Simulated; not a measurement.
LiWN2: what symmetry allows forces and stress to be

```yaml
crystal:
  lattice:
    - [1.40912, 0.81355, 5.62932]
    - [-1.40912, 0.81355, 5.62932]
    - [0.00000, -1.62711, 5.62932]
  atoms:
    - { symbol: Li, position: [0.16608, 0.16608, 0.16608] }
    - { symbol: W, position: [0.99497, 0.99497, 0.99497] }
    - { symbol: N, position: [0.40529, 0.40529, 0.40529] }
    - { symbol: N, position: [0.59365, 0.59365, 0.59365] }
```

Computed with DFT PBE, scalar-relativistic, plane waves, PAW.

Cutoff 420 eV; k points 18×18×18 on the computed 4-atom cell (Γ-centred); Gaussian smearing, width 0.10 eV; no spin polarisation.

This distorted cell has space group R3m, with 6 operations.

Problem. Without a calculation: in which directions can each atom feel a force?

Solution. A force must be left unchanged by every operation that keeps its atom in place, so it lies in the space that those operations leave fixed. Atoms that the group maps onto each other feel forces of one size.
| atom | site symmetry | operations at the site | equivalent to atom | allowed force (Cartesian) |
| --- | --- | --- | --- | --- |
| Li1 | 3m | 6 | 1 | along (0.00, 0.00, 1.00) |
| W2 | 3m | 6 | 2 | along (0.00, 0.00, 1.00) |
| N3 | 3m | 6 | 3 | along (0.00, 0.00, 1.00) |
| N4 | 3m | 6 | 4 | along (0.00, 0.00, 1.00) |

That leaves 4 independent force components of 12, tied by 1 condition that the forces sum to zero, so 3 remain. A relaxation in this cell that keeps the symmetry moves the atoms in these directions alone.

Problem. And the stress tensor?

Solution. It must be invariant under the point group, which leaves 2 independent components: yz, xz, xy vanish; xx = yy.

Problem. Do the computed values obey this?

Solution. Yes. Forces (eV/Å):
```
Li1  0.000  0.000 -0.132
W2   0.000  0.000  2.964
N3   0.000  0.000 -0.073
N4   0.000  0.000 -2.759
```

Stress (GPa, compression positive, xx yy zz yz xz xy): 33.25 33.25 1.59 0.00 0.00 0.00. The program imposes the same operations on density, forces and stress, so this confirms the analysis and is no independent test of the calculation.

Spin–orbit coupling is left out, which can shift energies with elements as heavy as these. Spin polarisation was left out, and a magnetic state may lie lower.

Time and hardware: the PBE single point behind this (4 atoms in its input) took 35 s on one thread (processor not recorded). Command: `dft run input.yaml --threads 1 --pin off --max-ram 1331MiB --backend cpu --events-out ev --progress --plain --runs-dir out`. The program was a development build.
